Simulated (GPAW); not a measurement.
The system is Al2Cu.

```xyz
3
Lattice="4.1052 0.0000 0.0000 0.0000 4.1052 0.0000 0.0000 0.0000 2.8913" Properties=species:S:1:pos:R:3 pbc="T T T"
Cu    0.0000    0.0000    0.0000
Al    0.0000    2.0526    1.4457
Al    2.0526    0.0000    1.4457
```

The cell comes from a database or a generator and needn't be the stable form of this composition.

```yaml
Program: GPAW 26.7.0
Task: relaxation of cell and atoms
Functional: PBEsol
Potentials_or_basis: PAW data sets generated in the run's folder for this functional
Cutoff: 600 eV
Basis: pw
k_mesh: 6 × 6 × 8
Occupations: fermi-dirac, width 0.05 eV
Spin: no spin polarisation
```

At the start: pressure -1.6 GPa; volume 16.24 Å³/atom.

Question: Where does the relaxation end?

Answer: Over 7 steps the energy falls by 6.2 meV/atom and the volume is 15.96 Å³/atom (-1.7 %); space group P4/mmm (No. 123, to 0.05 Å).

The path:
| step | energy change (eV) | largest force (eV/Å) | pressure (GPa) | volume (Å³) |
| --- | --- | --- | --- | --- |
| 1 | 0.0000 | 0.0000 | -1.63 | 48.73 |
| 2 | -0.0016 | 0.0000 | -1.43 | 48.61 |
| 3 | -0.0104 | 0.0000 | 1.02 | 47.34 |
| 4 | -0.0112 | 0.0000 | 0.79 | 47.45 |
| 5 | -0.0165 | 0.0000 | -0.20 | 47.92 |
| 6 | -0.0184 | 0.0000 | -0.36 | 48.00 |
| 7 | -0.0186 | 0.0000 | -0.11 | 47.88 |

Final structure:
```
Cu Al
1.0
     4.13372    0.00000    0.00000
     0.00000    4.13372    0.00000
     0.00000    0.00000    2.80197
Cu Al
1 2
Direct
  0.00000 0.00000 0.00000
  0.00000 0.50000 0.50000
  0.50000 0.00000 0.50000
```

Caveat: with this Cu data set, volumes or pressures lay over 1.5 % or 2 GPa off other programs in two to four cells of ten; the real-space grid changes only in steps as the cell moves.

Cost: the PBEsol cell relaxation behind this (3 atoms in its input) took 2.5 min (wall time) on one thread of Arm Neoverse V2. The host was shared, so the time is rough.
